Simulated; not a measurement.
PbCN2: reading a single point

```
CELL_PARAMETERS angstrom
5.50444 0.00000 0.00000
0.00000 11.62940 0.00000
0.00000 0.00000 3.83318
ATOMIC_POSITIONS crystal
N 0.43000 0.14400 0.47500
N 0.57000 0.85600 0.97500
N 0.07000 0.64400 0.97500
N 0.93000 0.35600 0.47500
C 0.62000 0.10200 0.46000
C 0.38000 0.89800 0.96000
C 0.88000 0.60200 0.96000
C 0.12000 0.39800 0.46000
Pb 0.10710 0.13590 0.00000
Pb 0.89290 0.86410 0.50000
Pb 0.39290 0.63590 0.50000
Pb 0.60710 0.36410 0.00000
N 0.82600 0.05900 0.45000
N 0.17400 0.94100 0.95000
N 0.67400 0.55900 0.95000
N 0.32600 0.44100 0.45000
```

The numbers come from plane-wave PAW DFT: PBE, no spin polarisation, 420 eV, 5×3×7 Γ-centred k points, fermi-dirac occupations (width 0.1 eV). Nothing was relaxed.

(1) Is it stable against the elements?

(2) What is the character of the valence top and the conduction bottom?

(3) What is the band gap?

(4) Is the cell too large or too small?

Origin: a database entry at a rescaled volume. Caveats: an odd or shifted mesh can miss the band edges, so this level's true gap may be smaller; no spin-orbit coupling, which can shift this gap by tenths of an eV; forces this large suggest misplaced atoms in the database entry; atoms or cell far from equilibrium.

Results:

(1) 0.21 eV an atom against the elements' usual phases (free molecules for gases, crystals otherwise, with no correction for O₂ or N₂), so at this geometry it isn't bound against them. Relaxing would lower it.

(2) Within 0.7 eV of the edges, the states project mainly on N p (76 %) below the gap and on Pb p (68 %) and N s (13 %) above it.

(3) The gap on the k mesh is 1.89 eV; the mesh may miss the band edges, so the true gap of this level can be smaller.

(4) The pressure is 11.7 GPa (compression positive), so with the atoms held at these fractions the cell would first expand; the forces are large, so a full relaxation may end otherwise. The principal stresses 3.5, 8.9, 22.5 GPa differ, so its shape would change too.

The run behind this (16 atoms in its input) took 3 min on one thread (processor not recorded). The program was a development build.
